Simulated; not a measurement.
## Eigenvalues along a path: B2W

```
CELL_PARAMETERS angstrom
2.31425 0.00000 0.00000
-1.15713 2.00420 0.00000
0.00000 0.00000 2.33724
ATOMIC_POSITIONS crystal
B 0.33333 0.66667 0.50000
B 0.66667 0.33333 0.50000
W 0.00000 0.00000 0.00000
```

The base volume is that of a database entry, so it needn't be at zero pressure; the structure needn't be the stable phase, at rest or compressed.

Level of theory: DFT with PBE, scalar-relativistic, in the program; a Γ-centred 14×14×12 k mesh, Fermi–Dirac smearing of 0.05 eV, no spin polarisation. LAPW: all electrons, basis error target 1 meV/atom.

This run: volume at 0.45 of the series' base cell.

Spin–orbit coupling is left out, which matters for the heavy atoms.

Path points, in fractions of the reciprocal vectors: Γ (0.000, 0.000, 0.000), M (0.500, 0.000, 0.000), K (0.333, 0.333, 0.000), A (0.000, 0.000, 0.500), L (0.500, 0.000, 0.500), H (0.333, 0.333, 0.500). Levels in eV from the Fermi level; bands 23 to 32, counted from the lowest band of the run. The gap is zero, the pressure 1704 GPa.

```
# k(1/Å) point b23 b24 b25 b26 b27 b28 b29 b30 b31 b32
0.000 Γ -22.16 -14.67 -13.73 -13.73 -3.69 2.34 2.34 5.45 6.30 6.30
0.261 - -21.82 -14.30 -13.79 -13.28 -5.19 2.06 3.42 3.84 4.41 6.59
0.523 - -21.15 -14.71 -12.36 -12.06 -7.81 0.91 1.33 2.82 5.25 8.85
0.784 - -20.64 -15.20 -10.47 -10.40 -10.32 -0.43 0.47 2.12 4.10 11.95
1.045 - -20.48 -15.29 -12.36 -9.45 -9.09 -0.29 0.51 2.54 2.67 14.34
1.306 - -20.55 -15.05 -13.70 -9.70 -8.30 -0.80 1.73 3.63 3.82 12.47
1.568 M -20.60 -14.88 -14.17 -9.97 -8.07 -0.98 1.42 4.61 6.62 9.54
1.718 - -20.41 -14.77 -14.08 -10.01 -8.01 -2.54 3.18 3.68 6.15 10.66
1.869 - -19.93 -14.41 -13.82 -10.12 -7.78 -4.70 1.96 4.92 5.91 12.93
2.020 - -19.35 -13.81 -13.38 -10.31 -7.29 -6.70 0.24 3.28 8.85 15.57
2.171 - -18.89 -13.04 -12.78 -10.61 -8.45 -6.35 -1.25 1.47 11.85 18.37
2.322 - -18.63 -12.27 -12.01 -11.05 -9.92 -4.85 -2.42 -0.33 14.70 18.36
2.473 K -18.55 -11.61 -11.61 -11.08 -11.08 -3.23 -3.23 -1.62 16.86 16.86
2.774 - -18.79 -12.93 -12.40 -10.50 -8.79 -5.77 -3.80 2.95 14.01 16.62
3.076 - -19.35 -14.05 -12.32 -9.70 -8.52 -5.99 -3.27 6.62 11.58 12.87
3.377 - -20.06 -14.58 -11.13 -10.94 -9.33 -2.87 -1.88 3.76 9.87 10.70
3.679 - -20.88 -14.46 -12.85 -10.98 -8.52 0.08 0.24 2.56 7.53 9.32
3.981 - -21.72 -14.08 -14.00 -13.04 -5.57 1.88 3.04 4.01 4.30 6.97
4.282 Γ -22.16 -14.67 -13.73 -13.73 -3.69 2.34 2.34 5.45 6.30 6.30
4.507 - -21.64 -14.41 -13.53 -13.53 -3.73 0.22 0.22 5.02 6.20 6.20
4.731 - -20.45 -13.61 -12.93 -12.93 -3.71 -2.68 -2.68 3.76 3.76 4.10
4.955 - -19.24 -12.35 -11.95 -11.95 -5.15 -5.15 -3.17 0.92 0.92 3.17
5.179 - -18.41 -11.23 -10.60 -10.60 -7.02 -7.02 -1.89 -1.89 -1.49 2.42
5.403 - -17.94 -10.68 -8.89 -8.89 -8.18 -8.18 -4.51 -4.51 1.26 1.95
5.627 A -17.80 -10.55 -8.57 -8.57 -6.91 -6.91 -6.80 -6.80 1.79 3.04
5.888 - -17.00 -12.62 -10.56 -8.98 -8.08 -6.32 -4.37 -4.18 3.25 3.71
6.149 - -15.72 -15.24 -12.79 -9.72 -9.14 -4.60 -0.85 -0.56 3.85 7.84
6.410 - -18.47 -14.74 -14.58 -9.30 -9.00 -1.93 2.76 3.06 4.78 12.72
6.672 - -20.62 -15.89 -15.72 -9.45 -6.00 1.44 5.39 5.87 7.21 17.10
6.933 - -22.00 -16.68 -16.56 -9.55 -3.03 4.99 6.83 7.13 11.24 18.12
7.194 L -22.49 -16.95 -16.87 -9.59 -1.72 6.94 7.23 7.75 13.54 17.46
7.345 - -22.44 -17.20 -16.52 -9.41 -2.17 7.18 7.39 7.91 13.67 16.44
7.496 - -22.31 -17.84 -15.53 -8.99 -3.28 6.99 8.41 8.51 14.07 15.06
7.647 - -22.10 -18.67 -14.03 -8.52 -4.70 6.62 9.29 9.94 13.87 14.69
7.797 - -21.79 -19.53 -12.26 -8.15 -6.19 6.11 10.57 11.46 13.05 15.49
7.948 - -21.40 -20.31 -10.45 -7.94 -7.63 5.59 12.20 12.61 12.98 15.26
8.099 H -20.93 -20.93 -8.94 -8.94 -7.87 5.36 12.47 13.88 13.88 14.44
8.401 - -21.48 -19.71 -11.00 -8.04 -7.96 6.07 10.78 11.04 12.84 13.46
8.702 - -20.90 -18.13 -12.06 -9.36 -8.35 5.18 7.10 7.30 9.25 18.00
9.004 - -19.18 -16.16 -11.94 -11.68 -8.64 0.59 3.55 5.35 5.35 14.75
9.306 - -16.48 -14.33 -13.78 -10.60 -8.85 -3.57 -0.29 1.04 4.12 9.27
9.607 - -16.75 -13.08 -11.02 -8.92 -8.40 -6.10 -4.02 -3.49 3.32 4.25
9.909 A -17.80 -10.55 -8.57 -8.57 -6.91 -6.91 -6.80 -6.80 1.79 3.04
```

Run time: the run behind this (3 atoms in its input) took 17 s (wall time) on one thread of AMD EPYC 9R45 (Zen 5), with a peak memory of 0.74 GiB. The command was `dft run input.yaml --threads 1 --pin off --max-ram 3072MiB --backend cpu --events-out ev --progress --plain --runs-dir out`. The host was shared, and the program was a development build.
